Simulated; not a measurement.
Space group Fm-3m (No. 225). a = 5.854 Å, b = 5.854 Å, c = 5.854 Å, α = 90.00°, β = 90.00°, γ = 90.00°
```
atom site symmetry x y z
  Al    4a m-3m  0.0000  0.0000  0.0000
  Cu    4b m-3m  0.5000  0.0000  0.0000
  Cu    8c      -43m  0.2500  0.7500  0.7500
```

Equation of state of this AlCu3 structure (not necessarily the ground state), with shape and atoms relaxed at each volume where symmetry leaves them free. It has no gap at any of these volumes. The calculation used an electronic-structure code, DFT PBE, scalar-relativistic, plane waves, PAW.

Plane waves to 420 eV, a k mesh through Γ of 12×12×12 on the computed 4-atom cell and Gaussian smearing (0.10 eV); no spin polarisation.

```
V (Å³/atom) E − E(largest V) (meV/atom) P (GPa)
     11.036                        52.02    22.94
     11.412                         6.97    15.63
     11.788                       -22.34     9.50
     12.165                       -38.41     4.33
     12.541                       -43.33    -0.01
     12.917                       -38.88    -3.67
     13.293                       -26.54    -6.74
     13.795                         0.00   -10.07
```

Task: Fit a third-order Birch–Murnaghan equation to E(V).

Result: V0 = 12.54 Å³/atom, B0 = 133 GPa, B0' = 4.7.

Wall-clock times with 4 atoms in the input, where recorded: PBE single point (7 runs), 5.9 to 8.3 s each on one thread of Intel Xeon Platinum 8259CL (Skylake/Cascade Lake); PBE cell relaxation, 19 s on one thread of Intel Xeon 6975P-C (Granite Rapids). This isn't a like-for-like benchmark. The hosts were shared, and the program was a development build.
